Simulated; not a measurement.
# Ge: the effect of functional

Ge:

```xyz
4
Lattice="3.9976 0.0000 0.0000 -1.9988 3.4620 0.0000 0.0000 0.0000 6.5994" Properties=species:S:1:pos:R:3 pbc="T T T"
Ge    0.0000    2.3080    6.1843
Ge    1.9988    1.1540    2.8846
Ge    0.0000    2.3080    3.7148
Ge    1.9988    1.1540    0.4151
```

This isn't the form of Ge at room conditions, which is diamond.

Alike in all runs:

| Property | Result |
| --- | --- |
| Program | unnamed code |
| Task | band structure |
| Potentials or basis | all-electron LAPW, scalar-relativistic |
| Cutoff | 291 eV (chosen from the basis error) |
| Basis error allowed | 0.002 eV/atom |
| k mesh | 8 × 8 × 4 |
| Occupations | fermi-dirac, width 0.05 eV |
| Spin | no spin polarisation |

| functional | pressure (GPa) |
| --- | --- |
| PBEsol | 0.0 |
| LDA | ? |
| r2SCAN | 0.0 |

Task: What does the run with functional LDA give?

Result: Pressure -1.9 GPa.

Time and hardware: 3 timed runs behind this (inputs of 4 atoms) needed 24 to 26 s of wall time each, on 2 threads of Arm Neoverse V2. The hosts were shared, and the program was a development build.
